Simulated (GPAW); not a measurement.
# AlCo3C (Pm-3m) in GPAW: convergence with bands over the usual count

Aim: find how far bands over the usual count must go before the results for AlCo3C settle, at PBEsol. This setting moves, with any that are tied to it; all else stays.

Program: GPAW 26.7.0. These are calculated values, not measurements. Logs are shortened: lines on timing, memory, paths and dates and some standing lists are left out, and cuts for length are marked. The log counts tension as positive stress, the text compression.

### Step 1. The structure

It takes space group Pm-3m (No. 221, cubic). The conventional cell has a = 3.723 Å, b = 3.723 Å, c = 3.723 Å, α = 90.00°, β = 90.00°, γ = 90.00°. Co (site symmetry 4/mmm) has 2 C at 1.86 Å as nearest neighbours. Al (site symmetry m-3m) has 12 Co at 2.63 Å as nearest neighbours. C (site symmetry m-3m) is surrounded by 6 Co at 1.86 Å.

The cell comes from a database or a generator and needn't be the stable form of this composition.

### Step 2. With bands over the usual count 0.72

run.py reads:

```python
from ase import Atoms
from ase.dft.bandgap import bandgap
from ase.io import write
from ase.units import GPa
from gpaw import GPAW, PW, setup_paths

setup_paths.insert(0, '.')

atoms = Atoms(['Co', 'Co', 'Co', 'Al', 'C'],
              cell=[[3.722911, 0.0, 0.0],
                    [0.0, 3.722911, 0.0],
                    [0.0, 0.0, 3.722911]],
              scaled_positions=[[0.5, 0.5, 0.0],
                                [0.5, 0.0, 0.5],
                                [0.0, 0.5, 0.5],
                                [0.0, 0.0, 0.0],
                                [0.5, 0.5, 0.5]],
              pbc=True)
atoms.set_initial_magnetic_moments([2.0, 2.0, 2.0, 0.0, 0.0])

calc = GPAW(mode=PW(800),
            xc='PBEsol',
            kpts={'size': (6, 6, 6), 'gamma': True},
            occupations={'name': 'fermi-dirac', 'width': 0.05},
            nbands=26,
            convergence={'density': 1e-05, 'energy': 1e-05},
            maxiter=100,
            txt='gpaw.txt')
atoms.calc = calc
energy = atoms.get_potential_energy()
forces = atoms.get_forces()
stress = atoms.get_stress()
calc.write('gs.gpw')
write('result.traj', atoms)
print(f'Energy: {energy:.6f} eV')
print('Forces (eV/A):')
print(forces.round(4))
print('Stress (GPa):', (stress / GPa).round(3))
print('Moments:', calc.get_magnetic_moments().round(3))
print('Fermi level:', round(calc.get_fermi_level(), 4), 'eV')
print(f'Gap: {bandgap(calc)[0]:.4f} eV, direct: {bandgap(calc, direct=True)[0]:.4f} eV')
```

Potentials or basis: PAW data sets generated in the run's folder for this functional, pw.

On the command line:

```sh
gpaw-setup -f PBEsol Al C Co
OMP_NUM_THREADS=1 python run.py
```

Run time: 81 s. Hardware: 1 thread of Arm Neoverse V1, shared host; peak memory 0.23 GiB.

Results:

```
Free energy            : -41.9696 eV
Pressure               : -6.3 GPa
Band gap on the k mesh : none (metal or under the smearing width)
Net moment             : 0.00 μB per cell
```

### Step 3. With bands over the usual count 0.8

run.py: that of step 2 with these lines changed.

```diff
@@ -24,3 +24,3 @@
             occupations={'name': 'fermi-dirac', 'width': 0.05},
-            nbands=26,
+            nbands=28,
             convergence={'density': 1e-05, 'energy': 1e-05},
```

Potentials or basis: PAW data sets generated in the run's folder for this functional, pw.

On the command line:

```sh
gpaw-setup -f PBEsol Al C Co
OMP_NUM_THREADS=1 python run.py
```

Wall time 92 s (1 thread of Arm Neoverse V1, shared host); peak memory 0.23 GiB.

It converged, with:

| Quantity | Value |
| --- | --- |
| Free energy | -41.9696 eV |
| Pressure | -6.3 GPa |
| Band gap on the k mesh | none (metal or under the smearing width) |
| Net moment | 0.00 μB per cell |

### Step 4. With bands over the usual count 0.9

run.py: that of step 3 with these lines changed.

```diff
@@ -24,3 +24,3 @@
             occupations={'name': 'fermi-dirac', 'width': 0.05},
-            nbands=28,
+            nbands=32,
             convergence={'density': 1e-05, 'energy': 1e-05},
```

On the command line:

```sh
gpaw-setup -f PBEsol Al C Co
OMP_NUM_THREADS=1 python run.py
```

It took 1.8 min on 1 thread of Arm Neoverse V1, shared host; peak memory 0.24 GiB.

It converged, with:

```
Free energy            : -41.9696 eV
Pressure               : -6.3 GPa
Band gap on the k mesh : none (metal or under the smearing width)
Net moment             : 0.00 μB per cell
```

### Step 5. With bands over the usual count 1

run.py: that of step 4 with these lines changed.

```diff
@@ -24,3 +24,3 @@
             occupations={'name': 'fermi-dirac', 'width': 0.05},
-            nbands=32,
+            nbands=35,
             convergence={'density': 1e-05, 'energy': 1e-05},
```

On the command line:

```sh
gpaw-setup -f PBEsol Al C Co
OMP_NUM_THREADS=1 python run.py
```

Run time: 1.9 min. Hardware: 1 thread of Arm Neoverse V1, shared host; peak memory 0.24 GiB.

It converged, with:

```
Free energy            : -41.9696 eV
Pressure               : -6.3 GPa
Band gap on the k mesh : none (metal or under the smearing width)
Net moment             : 0.00 μB per cell
```

### Step 6. With bands over the usual count 1.3

run.py: that of step 5 with these lines changed.

```diff
@@ -24,3 +24,3 @@
             occupations={'name': 'fermi-dirac', 'width': 0.05},
-            nbands=35,
+            nbands=46,
             convergence={'density': 1e-05, 'energy': 1e-05},
```

Potentials or basis: PAW data sets generated in the run's folder for this functional, pw.

On the command line:

```sh
gpaw-setup -f PBEsol Al C Co
OMP_NUM_THREADS=1 python run.py
```

Wall time 2.5 min (1 thread of Arm Neoverse V1, shared host); peak memory 0.26 GiB.

Results (log left out):

* Free energy: -41.9696 eV
* Pressure: -6.3 GPa
* Band gap on the k mesh: none (metal or under the smearing width)
* Net moment: 0.00 μB per cell

### Step 7. With bands over the usual count 1.7

run.py: that of step 6 with these lines changed.

```diff
@@ -24,3 +24,3 @@
             occupations={'name': 'fermi-dirac', 'width': 0.05},
-            nbands=46,
+            nbands=60,
             convergence={'density': 1e-05, 'energy': 1e-05},
```

On the command line:

```sh
gpaw-setup -f PBEsol Al C Co
OMP_NUM_THREADS=1 python run.py
```

Run time: 3.3 min. Hardware: 1 thread of Arm Neoverse V1, shared host; peak memory 0.29 GiB.

The run converged. Its results:

```
Free energy            : -41.9696 eV
Pressure               : -6.3 GPa
Band gap on the k mesh : none (metal or under the smearing width)
Net moment             : 0.00 μB per cell
```

### Step 8. With bands over the usual count 2.5

run.py: that of step 7 with these lines changed.

```diff
@@ -24,3 +24,3 @@
             occupations={'name': 'fermi-dirac', 'width': 0.05},
-            nbands=60,
+            nbands=87,
             convergence={'density': 1e-05, 'energy': 1e-05},
```

Potentials or basis: PAW data sets generated in the run's folder for this functional, pw.

On the command line:

```sh
gpaw-setup -f PBEsol Al C Co
OMP_NUM_THREADS=1 python run.py
```

gpaw.txt:

```text
__  _  _
 | _ |_)|_||  |
 |__||  | ||/\| - 26.7.0

Input parameters:
  mode=PW(ecut=800.0),
  convergence={'density': 1e-05, 'energy': 1e-05},
  kpts=MonkhorstPack(size=(6, 6, 6), gamma=True),
  maxiter=100,
  nbands=87,
  occupations=Occupations(name='fermi-dirac', width=0.05),
  xc=XC(name='PBEsol')

Diagonalizing LCAO Hamiltonian
Converting LCAO to pw mode
   .--------.
  /|        |
 * |        |
 | |        |
 |Co  C     |
 | .-Co-----.
 |/   Co   /
 Al-------*

Atoms  # Å, Bohr magnetons
|   | symbol |        x |        y |        z |    initial magnetic moments |
|---|--------|----------|----------|----------|-----------------------------|
| 0 |     Co | 1.861455 | 1.861455 | 0.000000 | ( 0.0000,  0.0000,  2.0000) |
| 1 |     Co | 1.861455 | 0.000000 | 1.861455 | ( 0.0000,  0.0000,  2.0000) |
| 2 |     Co | 0.000000 | 1.861455 | 1.861455 | ( 0.0000,  0.0000,  2.0000) |
| 3 |     Al | 0.000000 | 0.000000 | 0.000000 | ( 0.0000,  0.0000,  0.0000) |
| 4 |      C | 1.861455 | 1.861455 | 1.861455 | ( 0.0000,  0.0000,  0.0000) |

Unit cell  # Å
| periodic |        x |        y |        z |  lengths |    angles |
|----------|----------|----------|----------|----------|-----------|
|      yes | 3.722911 | 0.000000 | 0.000000 | 3.722911 | 90.000000 |
|      yes | 0.000000 | 3.722911 | 0.000000 | 3.722911 | 90.000000 |
|      yes | 0.000000 | 0.000000 | 3.722911 | 3.722911 | 90.000000 |

Number of symmetries: 48
Symmetry operations  # r_c * U_cc + t_c -> r_c
|    | kind |            matrix            |
|----|------|------------------------------|
|  0 |  E   |  1, 0, 0,  0, 1, 0,  0, 0, 1 |
|  1 |  σ   |  1, 0, 0,  0, 1, 0,  0, 0,-1 |
|  2 |  σ   |  1, 0, 0,  0, 0, 1,  0, 1, 0 |
|  3 |  C4  |  1, 0, 0,  0, 0, 1,  0,-1, 0 |
|  4 |  C4  |  1, 0, 0,  0, 0,-1,  0, 1, 0 |
|  5 |  σ   |  1, 0, 0,  0, 0,-1,  0,-1, 0 |
|  6 |  σ   |  1, 0, 0,  0,-1, 0,  0, 0, 1 |
|  7 |  C2  |  1, 0, 0,  0,-1, 0,  0, 0,-1 |
|  8 |  σ   |  0, 1, 0,  1, 0, 0,  0, 0, 1 |
|  9 |  C2  |  0, 1, 0,  1, 0, 0,  0, 0,-1 |
| 10 |  C3  |  0, 1, 0,  0, 0, 1,  1, 0, 0 |
| 11 |  S6  |  0, 1, 0,  0, 0, 1, -1, 0, 0 |
| 12 |  S6  |  0, 1, 0,  0, 0,-1,  1, 0, 0 |
| 13 |  C3  |  0, 1, 0,  0, 0,-1, -1, 0, 0 |
| 14 |  C4  |  0, 1, 0, -1, 0, 0,  0, 0, 1 |
| 15 |  S4  |  0, 1, 0, -1, 0, 0,  0, 0,-1 |
| 16 |  C3  |  0, 0, 1,  1, 0, 0,  0, 1, 0 |
| 17 |  S6  |  0, 0, 1,  1, 0, 0,  0,-1, 0 |
| 18 |  σ   |  0, 0, 1,  0, 1, 0,  1, 0, 0 |
| 19 |  C4  |  0, 0, 1,  0, 1, 0, -1, 0, 0 |
| 20 |  C2  |  0, 0, 1,  0,-1, 0,  1, 0, 0 |
| 21 |  S4  |  0, 0, 1,  0,-1, 0, -1, 0, 0 |
| 22 |  S6  |  0, 0, 1, -1, 0, 0,  0, 1, 0 |
| 23 |  C3  |  0, 0, 1, -1, 0, 0,  0,-1, 0 |
| 24 |  S6  |  0, 0,-1,  1, 0, 0,  0, 1, 0 |
| 25 |  C3  |  0, 0,-1,  1, 0, 0,  0,-1, 0 |
| 26 |  C4  |  0, 0,-1,  0, 1, 0,  1, 0, 0 |
| 27 |  σ   |  0, 0,-1,  0, 1, 0, -1, 0, 0 |
| 28 |  S4  |  0, 0,-1,  0,-1, 0,  1, 0, 0 |
| 29 |  C2  |  0, 0,-1,  0,-1, 0, -1, 0, 0 |
| 30 |  C3  |  0, 0,-1, -1, 0, 0,  0, 1, 0 |
| 31 |  S6  |  0, 0,-1, -1, 0, 0,  0,-1, 0 |
| 32 |  C4  |  0,-1, 0,  1, 0, 0,  0, 0, 1 |
| 33 |  S4  |  0,-1, 0,  1, 0, 0,  0, 0,-1 |
| 34 |  S6  |  0,-1, 0,  0, 0, 1,  1, 0, 0 |
| 35 |  C3  |  0,-1, 0,  0, 0, 1, -1, 0, 0 |
| 36 |  C3  |  0,-1, 0,  0, 0,-1,  1, 0, 0 |
[... 133 lines left out ...]

eigensolver:
  PPCG
  Converge bands: occupied
  niter=2

density mixing:
  MSR1-Mixer
  Pratt-step length: 0.05
  Maximum mixing coefficient: 0.75
  Old densities: 10
  SVD Regularization: 0.005
  Good broyden scale: 1.0
  Trust region scale: 1.0
  Backstep threshold: 4.0
  History deletion threshold: 6.0
  Fourier metric: weight=20.0, sigma=0.015

occupation numbers:
  Fermi-Dirac:
    width: 0.0500  # eV

poisson solver:
  ecut: 6400.0  # eV

xc functional:
  name: PBEsol with 2 nearest neighbor stencil

convergence criteria:
- Maximum integral of absolute [dens]ity change: 1e-05 electrons / valence electron
- Maximum [total energy] change in last 3 cyles: 1e-05 eV / valence electron
- Maximum integral of absolute [eigenst]ate change: 4e-08 eV^2 / valence electron
maximum number of iterations: 100

SCF iterations
|iter     | |      energy | eigst |  dens |  magmom |
|---------|-|-------------|-------|-------|---------|
|iter:   1| |  -40.601295 | +0.92 |       |  +6.0120|
|iter:   2| |  -41.912703 | -0.92 | -0.80 |  +5.8821|
|iter:   3| |  -41.770743 | -2.36 | -0.88 |  +5.1319|
|iter:   4| |  -41.839968 | -3.46 | -0.87 |  +4.2419|
|iter:   5| |  -41.770197 | -2.79 | -1.00 |  +3.0278|
|iter:   6| |  -41.802100 | -3.81 | -1.43 |  +2.4598|
|iter:   7| |  -41.822361 | -3.93 | -1.64 |  +1.8064|
|iter:   8| |  -41.877882 | -4.03 | -1.83 |  +1.2336|
|iter:   9| |  -41.938518 | -3.77 | -1.74 |  +0.2023|
|iter:  10| |  -41.954312 | -3.87 | -2.00 |  +0.2149|
|iter:  11| |  -41.958226 | -4.66 | -2.49 |  -0.0719|
|iter:  12| |  -41.958800 | -5.37 | -2.52 |  +0.0759|
|iter:  13| |  -41.958771 | -6.24 | -2.90 |  +0.1005|
|iter:  14| |  -41.959245 | -5.83 | -2.81 |  +0.0164|
|iter:  15| |  -41.959200 | -5.96 | -3.15 |  -0.0360|
|iter:  16| |  -41.959269c| -6.87 | -3.17 |  -0.0119|
|iter:  17| |  -41.959280c| -7.66c| -3.71 |  -0.0033|
|iter:  18| |  -41.959282c| -8.50c| -4.31 |  -0.0004|
|iter:  19| |  -41.959282c| -8.99c| -5.02c|  -0.0001|

Converged in 19 steps
Energy contributions relative to reference atoms: (reference = -121219.671168)

Energy contributions:
  Kinetic:          39.884124
  Coulomb:         -32.216541
  Zero:             -0.144143
  External:          0.000000
  Xc:              -49.472400
  Entropy:          -0.020645
  Spinorbit:         0.000000
  ----------------------------
  Free energy:     -41.969604
  Extrapolated:    -41.959282

dipole moment: (-16.416097, -16.416097, -16.416097)  # |e|*Ang

Total magnetic moment: (0.000000, 0.000000, -0.000059)

Local magnetic moments
|        x |        y |         z |
|----------|----------|-----------|
| 0.000000 | 0.000000 | -0.000018 |  # Co   0
| 0.000000 | 0.000000 | -0.000018 |  # Co   1
| 0.000000 | 0.000000 | -0.000018 |  # Co   2
| 0.000000 | 0.000000 | -0.000013 |  # Al   3
| 0.000000 | 0.000000 | -0.000014 |  # C    4

Fermi level: 10.348
Eigenvalues  # (at kpt = [0.000, 0.000, 0.000])
| band index |      eig [eV] | occ [0-1] |      eig [eV] | occ [0-1] |
|------------|---------------|-----------|---------------|-----------|
|          0 |        -3.966 |     1.000 |        -3.966 |     1.000 |
|        ... |               |           |               |           |
|         10 |         9.076 |     1.000 |         9.076 |     1.000 |
|         11 |         9.076 |     1.000 |         9.076 |     1.000 |
|         12 |         9.279 |     1.000 |         9.279 |     1.000 |
|         13 |         9.279 |     1.000 |         9.279 |     1.000 |
|         14 |         9.279 |     1.000 |         9.279 |     1.000 |
|         15 |        10.194 |     0.956 |        10.194 |     0.956 |
[... 8 lines left out ...]
|         24 |        15.970 |     0.000 |        15.970 |     0.000 |
|         25 |        22.588 |     0.000 |        22.588 |     0.000 |
|        ... |               |           |               |           |
|         86 |        59.896 |     0.000 |        59.894 |     0.000 |

No gap
No difference between direct/indirect transitions

Forces  # eV/Ang
|        x |        y |        z |
|----------|----------|----------|
| -0.00000 | -0.00000 | -0.00000 |  # Co   0
| -0.00000 | -0.00000 | -0.00000 |  # Co   1
| -0.00000 | -0.00000 | -0.00000 |  # Co   2
| -0.00000 | -0.00000 |  0.00000 |  # Al   3
| -0.00000 | -0.00000 | -0.00000 |  # C    4

Stress tensor  # eV/Ang^3
|         x |         y |        z |
|-----------|-----------|----------|
|  0.039375 | -0.000000 | 0.000000 |
| -0.000000 |  0.039375 | 0.000000 |
|  0.000000 |  0.000000 | 0.039375 |

# Writing to gs.gpw (mode='')
```

Run time: 5.5 min. Hardware: 1 thread of Arm Neoverse V1, shared host; peak memory 0.33 GiB.

What came out:

- Free energy: -41.9696 eV
- Pressure: -6.3 GPa
- Band gap on the k mesh: none (metal or under the smearing width)
- Net moment: 0.00 μB per cell

### Step 9. Summary

```tsv
bands over the usual count	energy less the tightest run, at zero smearing (meV/atom)	SCF cycles	CPU time (s)	peak memory (GiB)
0.72	0.00	17	81	0.23
0.8	0.00	18	92	0.23
0.9	0.00	18	110	0.24
1	0.00	17	110	0.24
1.3	0.00	18	150	0.26
1.7	0.00	18	200	0.29
2.5	0.00	19	330	0.33
```

Against the tightest run, the energy stays within 1 meV/atom from 0.72 on. The tightest run that finished is the yardstick and may itself not be fully converged.

Caveats: the starting moments collapsed, and a magnetic state may lie lower.
